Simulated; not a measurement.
Runs of the program on MgSe. It takes space group P6_3mc (No. 186, hexagonal). The conventional cell has a = 4.221 Å, b = 4.221 Å, c = 6.817 Å, α = 90.00°, β = 90.00°, γ = 120.00°. Se (site symmetry 3m) is surrounded by 4 Mg at 2.57 to 2.58 Å. Mg (site symmetry 3m) is surrounded by 4 Se at 2.57 to 2.58 Å. The cell comes from a database or a generator and needn't be the stable form of this composition.

| task | level | k mesh | cutoff (eV) | smearing | points for each segment of the path | gap on the mesh (eV) | pressure (GPa) | V0 of scaled cells (Å³/atom) | B0 (GPa) | largest force (eV/Å) |
| --- | --- | --- | --- | --- | --- | --- | --- | --- | --- | --- |
| equation of state | PBEsol | 7 × 7 × 4 | 420 | fermi-dirac 0.05 eV | - | - | - | 26.16 | 48 | - |
| phonons | PBE | 6 × 6 × 4 | 420 | fixed | - | 2.67 | - | - | - | - |
| equation of state | LDA | 7 × 7 × 4 | 420 | fermi-dirac 0.05 eV | - | - | - | 25.30 | 51 | - |
| band structure | r2SCAN | 7 × 7 × 4 | 500 | fermi-dirac 0.05 eV | 14 | 3.36 | 0.0 | - | - | 0.01 |
| Born charges and dielectric tensor | PBE | 6 × 6 × 4 | 420 | fixed | - | 2.67 | - | - | - | - |
| band structure | LDA | 7 × 7 × 4 | 420 | fermi-dirac 0.05 eV | 14 | (b) | -1.8 | - | - | 0.01 |
| band structure | PBE | 7 × 7 × 4 | 420 | fermi-dirac 0.05 eV | 14 | 2.67 | 1.1 | - | - | 0.01 |
| band structure | PBEsol | 7 × 7 × 4 | 420 | fermi-dirac 0.05 eV | 14 | 2.52 | (a) | - | - | 0.01 |

Alike in all rows: potentials or basis built-in PAW; no spin polarisation; cell as given.

Question: Fill in the values left out.

Answer: (a) -0.3; (b) 2.39.

Caveats: the PAW data sets come from PBE, with cores solved anew for the run's functional, which leaves a small shift of forces and pressure (some runs); the cell was scaled at fixed shape and fractional positions, which overstates the stiffness of a crystal with free parameters, most of all of layers and chains (some runs).

A k mesh can miss the band edges, and the runs leave out spin-orbit coupling on Se.

Time and hardware: 8 timed runs behind this took 17 s to 2.4 min of wall time each (median 31 s), on one thread of Intel Xeon at 2.3 GHz. For example: PBEsol band structure (4 atoms), 17 s; PBE band structure (4 atoms), 18 s; LDA band structure (4 atoms), 25 s; LDA equation of state (4 atoms), 32 s; r2SCAN band structure (4 atoms), 51 s; PBE phonon run, 2.4 min. Launch command of the longest: `dft run input.yaml --threads 1 --pin off --max-ram 3584MiB --backend cpu --events-out ev --progress --plain --runs-dir out`. Each time covers all that its run computed. The hosts were shared, so the times are rough. The program was a development build.
